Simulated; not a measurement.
# Energy, volume and coordination in HfGa₂

Level of theory: DFT PBE, scalar-relativistic, plane waves, PAW. All cells share a 420 eV cutoff and Γ-centred k meshes spaced at most about 0.3 Å⁻¹ (about 0.25 or finer for metals, 2π included). No spin polarisation.

Temperature and zero-point effects are left out. Rows are sorted by volume; energies count from the lowest form computed. Coordination counts all near atoms (those within 1.25 times the shortest distance at each site; a plus sign parts nearer from farther groups; a slash parts the counts of unlike sites).

```
row                           form                          source  atoms   coordination  V (Å³/atom)  gap on mesh (eV)  ΔE (meV/atom)
  1  cubic Laves (C15) type, Fd-3m                        invented      6  Hf 16, Ga 6+6         17.1                 0              ?
  2                         P6/mmm                        invented      3  Hf 14, Ga 3+8         17.6                 0            169
  3              AlB2 type, P6/mmm                        invented      3  Hf 12+2, Ga 3         17.6                 0            154
  4                       I4_1/amd  Materials Project, matches COD     12   Hf 12, Ga 12         17.7                 0              0
  5             Cu2Sb type, P4/nmm                        invented      6  Hf 9, Ga 9/12         17.8                 0            140
  6                           R-3m                        invented      3   Hf 12, Ga 12         18.7                 0            253
  7                            R3m                        invented      3   Hf 12, Ga 12         18.9                 0            290
```

The cell of row 1:

```cif
data_structure
_symmetry_space_group_name_H-M 'Fd-3m:1'
_symmetry_Int_Tables_number 227
_cell_length_a 7.4321
_cell_length_b 7.4321
_cell_length_c 7.4321
_cell_angle_alpha 90.000
_cell_angle_beta 90.000
_cell_angle_gamma 90.000
_cell_volume 410.52
loop_
_atom_site_label
_atom_site_type_symbol
_atom_site_symmetry_multiplicity
_atom_site_Wyckoff_symbol
_atom_site_fract_x
_atom_site_fract_y
_atom_site_fract_z
_atom_site_occupancy
Hf1 Hf 8 b 0.00000 0.00000 0.50000 1
Ga1 Ga 16 c 0.12500 0.12500 0.12500 1
```

Q: How far above the lowest form does the open row lie?

A: 112 meV/atom, which puts it above row 4 and below row 5. Counting all near atoms, row 1 has Hf 16, Ga 6+6 and the lowest form (row 4) has Hf 12, Ga 12.

The lowest form is a structure that the Crystallography Open Database (COD) lists.

The k mesh leaves some 4 meV/atom of noise in the energy of each metallic cell. Spin–orbit coupling, which can matter for Hf, is left out. Cells relaxed within their symmetry can be saddle points. Some structure types and database cells were kept out of the candidates from the start, so a known form may be missing.
